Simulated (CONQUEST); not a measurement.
# RbBr under changes of volume

One of the cells (40.248 Å³/atom); the others are scaled copies at fixed shape and fractional positions:

```
Rb Br
1.0
     4.84651    0.00000    0.00000
     0.00000    4.84651    0.00000
     0.00000    0.00000    6.85400
Rb Br
2 2
Cartesian
  0.0000 0.0000 0.0000
  2.4233 2.4233 3.4270
  0.0000 0.0000 3.4270
  2.4233 2.4233 0.0000
```

```yaml
Program: CONQUEST 1.3
Functional: PBEsol
Potentials_or_basis: PseudoDojo NC PBEsol, DZP, grid of 48 × 48 × 64 points
k_mesh: 6 × 6 × 4
Occupations: fermi-dirac, width 0.05 eV
Spin: no spin polarisation
```

```csv
volume (Å³/atom),energy over the lowest point (meV/atom),pressure (GPa),gap on the mesh (eV)
37.833,?,?,?
38.638,1.78,0.5,4.39
39.443,0.08,0.2,4.33
40.248,0.00,-0.1,4.28
41.053,1.46,-0.4,4.23
41.858,4.13,-0.7,4.18
42.663,8.10,-0.9,4.13
```

Question: What does the run at 37.833 Å³/atom give?

Answer: Energy over the lowest point 5.39 meV/atom; pressure 0.9 GPa; gap on the mesh 4.45 eV.

Worked out: A Birch-Murnaghan fit of order 3 (a polynomial in V^(-2/3)) to the other rows has its minimum at 39.88 Å³/atom with B0 = V·E''(V) = 15.2 GPa and B' = 4.1. It gives 5.29 meV/atom at 37.833 Å³/atom, against the run's 5.39, and -dE/dV = 0.9 GPa, against 0.9. A straight line through the other rows of the gap, of slope -2.6 eV per unit of ln V, extrapolates to 4.44 eV, against the run's 4.45.

Energies are extrapolated to zero smearing.

Caveats: the basis of atomic orbitals isn't converged, which shifts pressures, moduli and gaps; the run breaks the cell's symmetry a little (some runs).

A mesh can miss the band edges. Spin-orbit coupling on Br, Rb is left out.

Timing: 7 timed runs behind this (PBEsol equation of state) took 52 to 61 s of wall time each (median 58 s), on one thread of Intel Xeon 6975P-C (Granite Rapids). Launch command: `OMP_NUM_THREADS=1 Conquest`. The hosts were shared with other jobs, which can slow a run.
